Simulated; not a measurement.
SnP:

```
Sn P
1.0
    -1.92034    1.92034    3.03504
     1.92034   -1.92034    3.03504
     1.92034    1.92034   -3.03504
Sn P
1 1
Cartesian
  0.0000 0.0000 0.0037
  0.0000 0.0000 3.4684
```

The cell comes from a database or a generator and needn't be the stable form of this composition.

```yaml
Program: an electronic-structure code
Task: single point
Functional: PBE
Potentials_or_basis: all-electron LAPW, scalar-relativistic
Cutoff: 227 eV (chosen from the basis error)
Basis_error_allowed: 0.001 eV/atom
k_mesh: 10 × 10 × 10
Occupations: fermi-dirac, width 0.05 eV
Spin: no spin polarisation
```

On this cell: pressure 1.5 GPa; largest force 0.125 eV/Å; band gap on the k mesh none (metal or under the smearing width).

The same run follows on a disturbed copy (atoms moved at random, drawn with an rms of 0.05 Å):

```
Sn P
1.0
    -1.92034    1.92034    3.03504
     1.92034   -1.92034    3.03504
     1.92034    1.92034   -3.03504
Sn P
1 1
Direct
  0.98852 0.01258 0.00128
  0.57752 0.56686 0.99011
```

**Question.** What changes?

**Answer.** The energy (extrapolated to zero smearing) moves by +13.4 meV/atom; pressure 2.1 GPa; largest force 0.507 eV/Å; band gap on the k mesh none (metal or under the smearing width).

Forces on the atoms (eV/Å):
```
Sn  -0.312  0.167  0.362
P    0.312 -0.167 -0.362
```

Stress tensor (GPa, compression positive):
```
 1.70 -0.54 -0.24
-0.54  1.71  0.11
-0.24  0.11  3.02
```

Run times: of two timed runs behind this (PBE single point; inputs of 2 atoms), the shorter took 34 s of wall time and the longer 2.5 min, on one thread of Intel Xeon Platinum 8488C (Sapphire Rapids). Launch command: `dft run input.yaml --threads 1 --pin off --max-ram 2560MiB --backend cpu --events-out ev --progress --plain --runs-dir out`. The hosts were shared with other jobs. The program was a development build.
